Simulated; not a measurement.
**Computed properties of GdCo₃B₂**

```
Gd Co B
1.0
     5.05900    0.00000    0.00000
    -2.52950    4.38122    0.00000
     0.00000    0.00000    3.01900
Gd Co B
1 3 2
Direct
  0.00000 0.00000 0.00000
  0.50000 0.00000 0.50000
  0.50000 0.50000 0.50000
  0.00000 0.50000 0.50000
  0.33333 0.66667 0.00000
  0.66667 0.33333 0.00000
```

Atoms are numbered in the order listed.

The geometry is COD entry 1511012, unchecked; take it as a test cell.

Semilocal functionals without a Hubbard term describe localised f shells poorly; where the shell is localised, the real material differs.

Other magnetic orders may lie lower; this is the state that the run reached.

No spin–orbit coupling, which matters for the heavy atoms here.

Methods: DFT, PBE, all-electron LAPW, scalar-relativistic; DFT, PBE, PAW with the program's default frozen-core files, scalar-relativistic.

For LAPW: a Γ-centred 7×7×10 k mesh, Fermi–Dirac smearing of 0.05 eV, basis error target 0.5 meV/atom, spin-polarised from start moments Gd1 7, Co2 2, Co3 2, Co4 2 μB. PAW takes a cutoff of 420 eV at this cell. The runs share mesh, smearing and spin set-up. Values come from LAPW unless marked.

```json
{
  "Pressure at this cell": "-3.12 GPa",
  "Band gap": "none: bands cross the Fermi level, a metal",
  "Stress xx, yy, zz (compression positive)": "-3.16, -3.16, -3.03 GPa",
  "Moment of the cell": "6.95 μB",
  "Moments in the spheres": "Gd1 6.95, Co2 -0.03, B5 -0.01 μB",
  "Density of states at the Fermi level (0.2 eV bin)": "3.79 states/eV per cell",
  "Löwdin charges (with 0.34 e of the cell spilling out of the atomic basis, so their sizes and signs hang on that basis)": "Gd1 0.04, Co2 0.67, B5 -0.85 e",
  "Bader charges (from the PAW run)": "Gd1 +1.37, Co2 -0.16, B5 -0.45 e",
  "Volume per atom": "11.15 Å³"
}
```

Cost: of two timed runs behind this (inputs of 6 atoms), the shorter took 48 s of wall time and the longer 2.1 min, on 2 threads (processor not recorded). The program was a development build.
